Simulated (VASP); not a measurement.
B2Ru:

```
B Ru
1.0
     2.86500    0.00000    0.00000
     0.00000    4.64500    0.00000
     0.00000    0.00000    4.04500
B Ru
4 2
Direct
  0.00000 0.80900 0.36100
  0.00000 0.19100 0.36100
  0.50000 0.30900 0.63900
  0.50000 0.69100 0.63900
  0.00000 0.00000 0.84920
  0.50000 0.50000 0.15080
```

```yaml
Program: VASP 6.6.1
Task: relaxation of cell and atoms
Functional: LDA
Potentials_or_basis: VASP PAW LDA potentials, release 64 (B, Ru_pv)
Cutoff: 600 eV
k_mesh: 14 × 8 × 10
Occupations: methfessel-paxton, width 0.1 eV
Spin: no spin polarisation
```

At the start: pressure -9.8 GPa; volume 8.97 Å³/atom.

Task: Where does the relaxation end?

Result: Over 11 steps the energy falls by 12.5 meV/atom and the volume is 8.69 Å³/atom (-3.1 %); space group Pmmn (No. 59, to 0.05 Å).

The path:
| step | energy change (eV) | largest force (eV/Å) | pressure (GPa) | volume (Å³) |
| --- | --- | --- | --- | --- |
| 1 | 0.0000 | 0.4666 | -9.82 | 53.83 |
| 2 | 0.0984 | 1.2354 | 19.79 | 49.66 |
| 3 | -0.0664 | 0.2621 | 0.54 | 52.15 |
| 4 | -0.0664 | 0.2573 | 0.76 | 52.12 |
| 5 | -0.0726 | 0.0597 | 0.03 | 52.13 |
| 6 | -0.0733 | 0.0507 | 0.18 | 52.13 |
| 7 | -0.0744 | 0.0256 | -0.16 | 52.19 |
| 8 | -0.0746 | 0.0165 | -0.37 | 52.23 |
| 9 | -0.0746 | 0.0269 | 0.49 | 52.10 |
| 10 | -0.0747 | 0.0067 | 0.10 | 52.16 |
| 11 | -0.0748 | 0.0027 | 0.02 | 52.17 |

Final structure:
```
B Ru
1.0
     2.83229    0.00000    0.00000
     0.00000    4.59993    0.00000
     0.00000    0.00000    4.00412
B Ru
4 2
Direct
  0.00000 0.80431 0.36292
  0.00000 0.19569 0.36292
  0.50000 0.30431 0.63708
  0.50000 0.69569 0.63708
  0.00000 0.00000 0.84905
  0.50000 0.50000 0.15095
```

Time and hardware: the LDA cell relaxation behind this (6 atoms in its input) took 11 min (wall time) on 2 MPI ranks of Intel Xeon Platinum 8488C (Sapphire Rapids). Command: `mpirun -np 2 vasp_std > vasp.out`. The host was shared with other jobs, which can slow a run.
